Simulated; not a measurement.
## Defects and dopants in SiC

Calculated with a plane-wave PAW code (scalar-relativistic, PAW set soft_2), not measured. The host crystal, relaxed (Kohn–Sham gap 1.24 eV):

```cif
data_structure
_symmetry_space_group_name_H-M 'F-43m'
_symmetry_Int_Tables_number 216
_cell_length_a 4.3568
_cell_length_b 4.3568
_cell_length_c 4.3568
_cell_angle_alpha 90.000
_cell_angle_beta 90.000
_cell_angle_gamma 90.000
_cell_volume 82.70
loop_
_atom_site_label
_atom_site_type_symbol
_atom_site_symmetry_multiplicity
_atom_site_Wyckoff_symbol
_atom_site_fract_x
_atom_site_fract_y
_atom_site_fract_z
_atom_site_occupancy
Si1 Si 4 d 0.25000 0.25000 0.75000 1
C1 C 4 a 0.00000 0.00000 0.00000 1
```

Atoms are relaxed in small periodic supercells at the host's cell. Formation energies are those of the neutral defect, with atoms from and to the elements' standard states and no corrections; they are left out where an element with a U changes, an open 4f shell is known to end too high at times, atoms moved far or the cell holds a carrier in a band. Distances are those to the atoms of the nearest element, out to 1.25 times the shortest (mean and range); atoms of other elements can lie among them. They are left out where the atom moved off its site or the cell is too small to hold the shell. Moments under 0.05 μB aren't shown.

```
         defect  method  host atoms  formation energy (eV)  moment on the added atom (μB)  nearest element, host → defect (Å)  notes
 As on a C site  PBEsol          32                      –                              –                   4 Si: 1.89 → 2.20      d
Zr on a Si site  PBEsol          32                   2.27                              –                    4 C: 1.89 → 2.10      –
Nb on a Si site  PBEsol          32                      –                           0.22                    4 C: 1.89 → 2.04      d
Sn on a Si site  PBEsol          32                   2.98                              –                    4 C: 1.89 → 2.08      –
Sb on a Si site  PBEsol          32                      –                              –                    4 C: 1.89 → 2.06      d
Gd on a Si site  PBEsol          32                      –                           6.77                    4 C: 1.89 → 2.21  a b d
Lu on a Si site  PBEsol          32                      –                           0.05                    4 C: 1.89 → 2.16    c d
Hf on a Si site  PBEsol          32                      ?                              –                                   ?      –
Ta on a Si site  PBEsol          32                      –                              –                    4 C: 1.89 → 2.02      d
```

Notes: a, Gd without a U keeps its half-filled shell, but its 4f levels lie too near the Fermi level; b, open f or d shells may hold a state above the lowest; c, state may not be the lowest; d, the neutral cell holds a carrier in a band of the host.

Q: Fill in the withheld row.

A: formation energy (eV): 1.97; nearest element, host → defect (Å): 4 C: 1.89 → 2.08.

Among the PBEsol rows the formation energy rises in the order Hf on a Si site (1.97), Zr on a Si site (2.27), Sn on a Si site (2.98).

Caveats: atoms kept the symmetry of the start, so a distorted state could lie lower; small cells.

Time and hardware: 38 of the runs behind this took 0.95 to 36 s of wall time each (median 3 s), on 8 threads of various AMD EPYC and Arm Neoverse processors. For example: PBEsol cell relaxation (6 runs, 2 atoms), 0.97 to 1.7 s each; PBEsol single point (6 runs, 32 atoms), 0.99 to 2.8 s each; PBEsol phonon run (5 runs), 3 to 5.2 s each; PBEsol relaxation (15 runs, 32 atoms), 5.2 to 36 s each. Launch command: `dft run input.yaml --threads 8 --pin off --max-ram 16384MiB --backend cpu --events-out ev --progress --plain --runs-dir out`. Each time covers all that its run computed. The machines were shared, so the times are rough. The program was a development build.
